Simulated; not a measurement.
## CdSe with an Se vacancy — gradients around a point defect

Defect: an Se vacancy, cell charge +2, 31 atoms; a supercell of CdSe (wurtzite type, P6_3mc) built from a COD entry, with the ions relaxed around the defect (PBE).

```cif
data_Cd16Se15
_symmetry_space_group_name_H-M 'P3m1'
_symmetry_Int_Tables_number 156
_cell_length_a 8.6000
_cell_length_b 8.6000
_cell_length_c 14.0400
_cell_angle_alpha 90.000
_cell_angle_beta 90.000
_cell_angle_gamma 120.000
loop_
_atom_site_label
_atom_site_type_symbol
_atom_site_symmetry_multiplicity
_atom_site_Wyckoff_symbol
_atom_site_fract_x
_atom_site_fract_y
_atom_site_fract_z
Cd1 Cd 1 a 0.0000 0.0000 0.9630
Cd2 Cd 1 a 0.0000 0.0000 0.5081
Cd3 Cd 3 d 0.9895 0.4947 0.9969
Cd4 Cd 3 d 0.0062 0.5031 0.5055
Cd9 Cd 3 d 0.1940 0.8060 0.2592
Cd10 Cd 3 d 0.1677 0.8323 0.7534
Cd15 Cd 1 c 0.6667 0.3333 0.2725
Cd16 Cd 1 c 0.6667 0.3333 0.7406
Se17 Se 1 a 0.0000 0.0000 0.6942
Se18 Se 3 d 0.9843 0.4922 0.1861
Se19 Se 3 d 0.0042 0.5021 0.6912
Se24 Se 3 d 0.1647 0.8353 0.4391
Se25 Se 3 d 0.1702 0.8298 0.9436
Se30 Se 1 c 0.6667 0.3333 0.4538
Se31 Se 1 c 0.6667 0.3333 0.9304
```

One atom of each set is listed.

The vacancy sits at fractional position (0.0000, 0.0000, 0.1925).

The numbers come from a DFT calculation (PBE, plane waves and PAW, scalar-relativistic, 420 eV cutoff, Γ-centred 3×3×2 k-points, Fermi–Dirac smearing 0.01 eV, cell charge +2).

V_zz is the principal component of the electric field gradient with the largest magnitude, and η = (V_xx − V_yy)/V_zz.

The last gradient column comes from a run on the pure host: its own cell of 4 atoms at the same lattice, PBE, 9×9×5 k-points, ions relaxed with PBE. Small differences can come from the two k-meshes.

Problem. What gradients do the nuclei at and around the defect feel?

Solution. The run is not spin-polarised.

```tsv
site	atoms alike	distance (Å)	to the next image (Å)	V_zz (10²¹ V/m²)	η	V_zz (η) in the pure host
Cd9	3	3.04	6.34	24.6	0.02	0.079 (0.00)
Cd1	1	3.22	9.18	24.4	0.00	0.079 (0.00)
Se24	3	4.24	7.44	7.46	0.41	0.29 (0.00)
Se18	3	4.30	4.30	-6.85	0.52	0.29 (0.00)
Se25	3	4.32	7.40	4.69	0.48	0.29 (0.00)
Cd2	1	4.43	9.61	-3.04	0.00	0.079 (0.00)
Cd15	1	5.09	5.09	-7.68	0.00	0.079 (0.00)
Cd3	3	5.10	5.10	3.77	0.84	0.079 (0.00)
Cd4	3	6.15	6.15	-1.60	0.10	0.079 (0.00)
Se30	1	6.17	6.17	3.60	0.00	0.29 (0.00)
Se31	1	6.18	6.18	-1.50	0.00	0.29 (0.00)
Cd10	3	6.65	8.26	2.11	0.43	0.079 (0.00)
Cd16	1	8.06	8.06	4.50	0.00	0.079 (0.00)
Se19	3	8.22	8.22	1.12	0.24	0.29 (0.00)
```

The nearest sites are listed, then the nearest (where missing) and the farthest of each element: 14 of 15 sites, with |V_zz| up to 4.35 on the others.

Against the pure host, among the host's own atoms, the gradient tensor moves most on Cd9 at 3.04 Å, by 24.7 along its most changed direction (V_zz from 0.079 to 24.6, now along another axis); on Se19, the farthest listed (8.22 Å), it moves by 0.85. On Cd9 and Se25 the largest value lies along another axis than in the host, so the two V_zz can't be compared directly. On Cd2, Cd15, Cd4 and Se31 the defect's part outweighs the host's, and V_zz turns sign along the same axis.

The defect repeats with the cell of 31 atoms, so it feels its images. Se18, Cd15, Cd3, Cd4, Se30, Se31 and Cd16 and others lie about as near to a second image as to the first, so V_zz and η there (zeros too) aren't those beside a lone defect. A uniform background compensates the cell's charge. Without spin–orbit coupling (the program notes it for Cd) the gradients can shift by some per cent, and by up to a factor of two as the program warns.

Run times: of two timed runs behind this (inputs of 4 to 31 atoms), the shorter took 80 s of wall time and the longer 7 min, on 1 to 4 threads of Arm Neoverse N1 or Arm Neoverse V1. Launch command of the longer: `dft run input.yaml --threads 4 --pin off --max-ram 8192MiB --backend cpu --events-out ev --progress --plain --runs-dir out`. The machines were shared with other jobs. The program was a development build.
